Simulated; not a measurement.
## Cs2NaYBr6 single point

Input file of the program:

```yaml
crystal:
  lattice:
    - [0.0, 5.709799, 5.709799]
    - [5.709799, 0.0, 5.709799]
    - [5.709799, 5.709799, 0.0]
  atoms:
    - { symbol: Na, position: [0.5, 0.5, 0.5] }
    - { symbol: Br, position: [0.7554, 0.2446, 0.2446] }
    - { symbol: Br, position: [0.2446, 0.7554, 0.2446] }
    - { symbol: Br, position: [0.2446, 0.7554, 0.7554] }
    - { symbol: Br, position: [0.7554, 0.2446, 0.7554] }
    - { symbol: Br, position: [0.2446, 0.2446, 0.7554] }
    - { symbol: Br, position: [0.7554, 0.7554, 0.2446] }
    - { symbol: "Y", position: [0.0, 0.0, 0.0] }
    - { symbol: Cs, position: [0.25, 0.25, 0.25] }
    - { symbol: Cs, position: [0.75, 0.75, 0.75] }
  symmetry: { tolerance: 0.0003 }
kpoints:
  mp_grid: { grid: [4, 4, 4], shift: [0, 0, 0] }
  band_path:
    path:
      - [0.0, 0.0, 0.0]
      - [0.5, 0.0, 0.5]
      - [0.625, 0.25, 0.625]
      - [0.375, 0.375, 0.75]
      - [0.0, 0.0, 0.0]
      - [0.5, 0.5, 0.5]
      - [0.5, 0.25, 0.75]
      - [0.5, 0.0, 0.5]
    npoints: 10
magnetization:
  spin_polarized: false
scf:
  occupations: { method: fermi_dirac }
  lower_state_search: "off"
  max_iter: 200
hamiltonian:
  pseudopotentials: { kind: paw }
  xc: pbe
basis:
  ecutwfc: 420
  fft_grid_basis: typed
output:
  forces: true
  stress: true
  eigenvalues: true
  bader: true
  populations: true
  elf: true
  write_potential: true
  volumetric_format: npy
  dos:
    e_range: [-12, 8]
    de: 0.05
    projected: { site_lists: { Br: [Br], Cs: [Cs], Na: [Na], "Y": ["Y"] } }
checkpoint:
  read: saved_state
```

Launched with:

```sh
dft run input.yaml --threads 1 --pin off --max-ram 2560MiB --backend cpu --events-out ev --progress --plain --runs-dir out
```

The run starts from an earlier solution of this cell. 

Parts of the output:

```
Pseudopotentials: kind: paw
Pseudopotential: Na, paw, valence charge 9, recommended cutoff 420 eV (normal), Na.paw
Pseudopotential: Br, paw, valence charge 7, recommended cutoff 420 eV (normal), Br.paw
Pseudopotential: Y, paw, valence charge 11, recommended cutoff 420 eV (normal), Y.paw
Pseudopotential: Cs, paw, valence charge 9, recommended cutoff 420 eV (normal), Cs.paw
Functional definition: PBE
  exchange = pbe_x(kappa = kappa, mu = beta*pi^2/3)
  correlation = pbe_c(beta = beta)
Crystal: 10 atoms, lattice volume = 372.300 Å³
Basis set: ecut = 420 eV, 7391 PW (Γ), exchange–correlation on 108×108×108 points (8 copies of the dense FFT grid, shifted against one another)
Bands: 50, of which v1, the nominal top of the filled ones, is band 40 counted from 1 (39 counted from 0)
Symmetry: 48 space group operations
Space group: Fm-3m (ITA 225), of the structure as read, at distance tolerance 2.2e-3 Å
k-points: 8 of 64
Initial density: read from a saved state, or passed on in memory by an earlier SCF of this step, an earlier step, the calling program or the single point that the run made first
Functional: x = pbe(κ = 0.804, μ = 0.2195), c = pbe(β = 0.0667)
SCF iter   1: F=—  Δρ=1.63e-4  dr2=1.30e-4
SCF iter   2: F=—  Δρ=9.25e-5  dr2=4.65e-5
SCF iter   3: F=—  Δρ=1.47e-5  dr2=1.43e-6
SCF iter   4: F=-33394.3131 eV  Δρ=2.86e-6  dr2=5.51e-8
Free energy (F): -33394.3131 eV
Harris-Foulkes:  -33394.3131 eV  (|F-HF|=8.24e-8)
Internal energy: -33394.3131 eV  (E = F + TS)
E sigma→0 (E₀):  -33394.3131 eV
Fermi energy:    4.1886 eV
--- Per-component energies (eV) ---
  E_band       = -625.4293
  E_kinetic    = 1512.0444
  E_local      = -4361.1990  (includes V_loc(G=0)·N_el)
  E_nonlocal   = 646.4127
  E_hartree    = 1454.3053
  E_xc         = -2151.5033
  E_vxc        = -1127.7265  (∫ρ·V_xc dr)
  E_paw        = -26701.2561  (= ΣΔE_a)
  E_vpaw       = -203.5651  (= ΣTr[D̂ρ^β])
  E_aug_tail   =  0.0000  (compensation charges beyond the density's cutoff)
  E_ewald      = -3793.1171
  E_smearing   =  0.0000  (= −TS)
--- Forces (eV/Å), atoms counted from 1 ---
  atom   1  Na     0.0000     0.0000     0.0000
  atom   2  Br    -0.0451     0.0000     0.0000
  atom   3  Br     0.0000    -0.0451     0.0000
  atom   4  Br     0.0451     0.0000     0.0000
  atom   5  Br     0.0000     0.0451     0.0000
  atom   6  Br     0.0000     0.0000    -0.0451
  atom   7  Br     0.0000     0.0000     0.0451
  atom   8  Y      0.0000     0.0000     0.0000
  atom   9  Cs     0.0000     0.0000     0.0000
  atom  10  Cs     0.0000     0.0000     0.0000
--- Stress (GPa, compression-positive) ---
        0.2708       0.0000       0.0000
        0.0000       0.2708       0.0000
        0.0000       0.0000       0.2708
  P = ⅓ Tr σ = 0.2708 GPa (2.708 kbar)
--- Bader charges: 10 sites ---
  site symbol  charge [e]  shift [e]
     0     Na      0.8630     0.0002
     1     Br     -0.7689     0.0000
     2     Br     -0.7689     0.0000
     3     Br     -0.7688     0.0000
     4     Br     -0.7688     0.0000
     5     Br     -0.7689     0.0000
     6     Br     -0.7688     0.0000
     7      Y      2.0114     0.0000
     8     Cs      0.8693     0.0000
     9     Cs      0.8693     0.0000
```

Origin: a database entry at a rescaled volume.

Task: How long did it run, and on what?

Result: It took 73 s on 1 thread of Intel(R) Xeon(R) 6975P-C (Granite Rapids), with other jobs on the host, peak memory 1 GiB, starting from a saved density.
